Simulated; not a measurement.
SiP2O7: a run for the field gradients

```yaml
crystal:
  lattice:
    - [4.3042, 0.0, 0.0]
    - [0.0, 7.1505, 0.0]
    - [-1.5029844823, 0.0, 6.116752352]
  atoms:
    - { symbol: Si, position: [0.5, 0.5, 0.5] }
    - { symbol: Si, position: [0.5, 0.0, 0.0] }
    - { symbol: P, position: [0.88708, 0.61169, 0.18287] }
    - { symbol: P, position: [0.11292, 0.11169, 0.31713] }
    - { symbol: P, position: [0.11292, 0.38831, 0.81713] }
    - { symbol: P, position: [0.88708, 0.88831, 0.68287] }
    - { symbol: O, position: [0.6495, 0.4887, 0.2626] }
    - { symbol: O, position: [0.3505, 0.9887, 0.2374] }
    - { symbol: O, position: [0.3505, 0.5113, 0.7374] }
    - { symbol: O, position: [0.6495, 0.0113, 0.7626] }
    - { symbol: O, position: [0.7359, 0.793, 0.0911] }
    - { symbol: O, position: [0.2641, 0.293, 0.4089] }
    - { symbol: O, position: [0.2641, 0.207, 0.9089] }
    - { symbol: O, position: [0.7359, 0.707, 0.5911] }
    - { symbol: O, position: [0.1901, 0.6434, 0.361] }
    - { symbol: O, position: [0.8099, 0.1434, 0.139] }
    - { symbol: O, position: [0.8099, 0.3566, 0.639] }
    - { symbol: O, position: [0.1901, 0.8566, 0.861] }
    - { symbol: O, position: [0.0, 0.5, 0.0] }
    - { symbol: O, position: [0.0, 0.0, 0.5] }
kpoints:
  mp_grid: { grid: [6, 3, 4] }
scf:
  occupations: { method: fermi_dirac, width: 0.02 }
hamiltonian:
  xc: pbe
  pseudopotentials: { kind: nc, accuracy: standard }
output:
  forces: true
  stress: true
  populations: true
  efg: { quadrupole_moments_barn: { O: -0.02558 } }
```

```sh
dft run input.yaml --threads 1 --pin off --max-ram 3072MiB --backend cpu --events-out ev --progress --plain --runs-dir out
```

Problem. What happens when this input is run?

Solution. The input was rejected before any iteration. The program says:

```
Error: output.efg without hamiltonian.pseudopotentials.kind: paw|paw_fr|all_electron or hamiltonian.pseudopotentials.kind: all_electron — the all-electron EFG reconstruction needs the PAW one-centre densities; drop the efg request, or set kind: paw (paw_fr under spin-orbit coupling) (under a functional that reads the kinetic-energy density, kind: paw is refused in some combinations and carries risks of its own in the rest: see hamiltonian.xc for the refusals and hamiltonian.pseudopotentials.kind for the risks, both in the input reference; kind: paw is refused beside gw.static_remainder)
```

Against a sound input the change was `hamiltonian.pseudopotentials`: {kind: paw, frozen_core: stored} → {kind: nc, accuracy: standard}.

With the sound settings the run converges and gives V_zz (10²¹ V/m²) Si 3.22 (η 0.31), P 4.75 (η 0.27), O7 12.55 (η 0.42), O11 14.03 (η 0.15), O15 12.78 (η 0.33), O19 17.18 (η 0.05); a site carries the number of its first atom in the input. At this cell the PBE pressure is 8 GPa, so with PBE the cell would grow if it were relaxed. The largest force is 0.4 eV/Å, so the atoms aren't at the calculated equilibrium and relaxing them would move these values.
